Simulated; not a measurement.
**Calculated with an electronic-structure code: GaCl$_{3}$, relaxation**

input.yaml:

```yaml
crystal:
  lattice:
    - [0.0, 6.818209, 0.0]
    - [5.941937, -3.409104, 0.0]
    - [-1.851042, 3.409104, -5.695179]
  atoms:
    - { symbol: Cl, position: [0.7369, 0.0, 0.0] }
    - { symbol: Cl, position: [0.2631, 0.0, 0.0] }
    - { symbol: Cl, position: [0.30765, 0.1744, 0.5591] }
    - { symbol: Cl, position: [0.69235, 0.8256, 0.4409] }
    - { symbol: Cl, position: [0.17873, 0.55276, 0.1953] }
    - { symbol: Cl, position: [0.82127, 0.44724, 0.8047] }
    - { symbol: Ga, position: [0.34131, 0.91264, 0.23002] }
    - { symbol: Ga, position: [0.65869, 0.08736, 0.76998] }
  symmetry: { tolerance: 0.0003 }
kpoints:
  mp_grid: { grid: [4, 4, 4], shift: [0, 0, 0] }
magnetization:
  spin_polarized: false
scf:
  occupations: { method: fermi_dirac }
  lower_state_search: "off"
hamiltonian:
  pseudopotentials: { kind: paw }
  xc: pbe
basis:
  ecutwfc: 420
  fft_grid_basis: typed
relax:
  max_steps: 40
  cell: { p_target: 0.0 }
  f_tol: 0.03
output:
  forces: true
  stress: true
  eigenvalues: true
  bader: true
  populations: true
  elf: true
  write_potential: true
  volumetric_format: npy
  dos:
    e_range: [-12, 8]
    de: 0.05
    projected: { site_lists: { Cl: [Cl], Ga: [Ga] } }
checkpoint:
  read: saved_state
```

Run with:

```bash
dft run input.yaml --threads 2 --pin off --max-ram 3584MiB --backend cpu --events-out ev --progress --plain --runs-dir out
```

Origin of the cell: a database entry, scaled a little.

The smearing width isn't typed, so it takes its default of 0.1 eV.

The saved state is a converged single point of the same cell.

Steps («new basis» is an SCF on plane waves selected anew at the same cell):

```csv
step,ΔF (meV/atom),max force component (eV/Å),P (GPa),volume (Å³),SCF iterations,step was
1,0.0,0.721,3.38,230.73,6,accepted
2,-26.9,0.338,0.91,261.81,7,accepted
3,-30.5,0.081,0.18,273.66,6,accepted
4,-31.2,0.016,-0.01,282.97,6,accepted
5,-31.3,0.017,-0.02,286.99,7,accepted
6,-31.4,0.017,0.00,286.78,7,accepted
7,-32.9,0.018,0.05,286.78,8,new basis
8,-33.1,0.006,0.03,292.00,7,accepted
9,-33.2,0.006,0.01,299.77,10,accepted
10,-33.2,0.003,0.00,301.89,8,accepted
11,-33.2,0.008,0.00,303.11,8,accepted
12,-33.4,0.008,-0.01,303.11,8,new basis
```

Before:

Space group C2/m (No. 12); the run's cell has a = 6.818 Å, b = 6.850 Å, c = 6.891 Å, α = 118.63°, β = 60.35°, γ = 119.84°. Shortest distances: Cl–Ga 2.08 Å, Ga–Ga 3.23 Å, Cl–Cl 3.23 Å.

The relaxed structure.

Space group C2/m (No. 12); the run's cell has a = 7.686 Å, b = 7.546 Å, c = 7.410 Å, α = 118.27°, β = 58.76°, γ = 120.62°. Shortest distances: Cl–Ga 2.13 Å, Ga–Ga 3.30 Å, Cl–Cl 3.32 Å.

```yaml
crystal:
  lattice:
    - [0.00000, 7.68617, 0.00000]
    - [6.49279, -3.84308, -0.11564]
    - [-1.91181, 3.84308, -6.03972]
  atoms:
    - { symbol: Cl, position: [0.71570, 0.00000, 0.00000] }
    - { symbol: Cl, position: [0.28430, 0.00000, 0.00000] }
    - { symbol: Cl, position: [0.30648, 0.14939, 0.53643] }
    - { symbol: Cl, position: [0.69352, 0.85061, 0.46357] }
    - { symbol: Cl, position: [0.19611, 0.57868, 0.18647] }
    - { symbol: Cl, position: [0.80389, 0.42132, 0.81353] }
    - { symbol: Ga, position: [0.34643, 0.91437, 0.22150] }
    - { symbol: Ga, position: [0.65357, 0.08563, 0.77850] }
```

```
Free energy lowered by  : 33.4 meV/atom
Volume change           : 31.37 %
Final pressure          : -0.01 GPa
Relaxation steps listed : 12
```

Caveats: the relaxation held the start's symmetry, so the end may be a saddle point.

Time: 2.9 min on 2 threads of Arm Neoverse V1, on a shared host, peak memory 0.67 GiB, from a saved density.
